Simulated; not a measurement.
Crystal: SrAsPt.

```
CELL_PARAMETERS angstrom
4.25751 0.00000 0.00000
-2.12876 3.68712 0.00000
0.00000 0.00000 9.06350
ATOMIC_POSITIONS crystal
Pt 0.66667 0.33333 0.75000
Pt 0.33333 0.66667 0.25000
Sr 0.00000 0.00000 0.00000
Sr 0.00000 0.00000 0.50000
As 0.66667 0.33333 0.25000
As 0.33333 0.66667 0.75000
```

The cell is a database's computed one.

| Quantity | Value |
| --- | --- |
| Program | unnamed code |
| Task | single point |
| Functional | PBEsol |
| Potentials or basis | built-in PAW |
| Cutoff | 420 eV (not typed: the program's choice for these potentials) |
| k mesh | 7 × 7 × 3 |
| Occupations | fermi-dirac, width 0.05 eV |
| Spin | no spin polarisation |

On this cell: pressure -1.9 GPa; largest force under 0.003 eV/Å; band gap on the k mesh none (metal or under the smearing width).

The same run follows on a disturbed copy (atoms moved at random, drawn with an rms of 0.05 Å):

```
Pt Sr As
1.0
     4.25751    0.00000    0.00000
    -2.12876    3.68712    0.00000
     0.00000    0.00000    9.06350
Pt Sr As
2 2 2
Direct
  0.66379 0.33264 0.74765
  0.32608 0.66397 0.25222
  0.00103 0.00126 0.00261
  0.98553 0.99418 0.50235
  0.66172 0.33312 0.25258
  0.33788 0.67395 0.75541
```

Task: What changes?

Result: The energy (extrapolated to zero smearing) moves by +1.8 meV/atom; pressure -1.8 GPa; largest force 0.335 eV/Å; band gap on the k mesh none (metal or under the smearing width).

Forces on the atoms (eV/Å):
```
Pt   0.097  0.245  0.099
Pt   0.037  0.072 -0.016
Sr  -0.029  0.002 -0.022
Sr   0.084  0.058 -0.019
As  -0.039 -0.079 -0.006
As  -0.149 -0.297 -0.034
```

Stress tensor (GPa, compression positive):
```
-2.14 -0.08 -0.02
-0.08 -1.77 -0.02
-0.02 -0.02 -1.58
```

Caveats: the PAW data sets come from PBE, with cores solved anew for the run's functional, which leaves a small shift of forces and pressure.

Time and hardware: of two timed runs behind this (PBEsol single point; inputs of 6 atoms), the shorter needed 9.6 s of wall time and the longer 27 s, on one thread of Intel Xeon at 2.3 GHz. Launch command: `dft run input.yaml --threads 1 --pin off --max-ram 3584MiB --backend cpu --events-out ev --progress --plain --runs-dir out`. The hosts were shared with other jobs. The program was a development build.
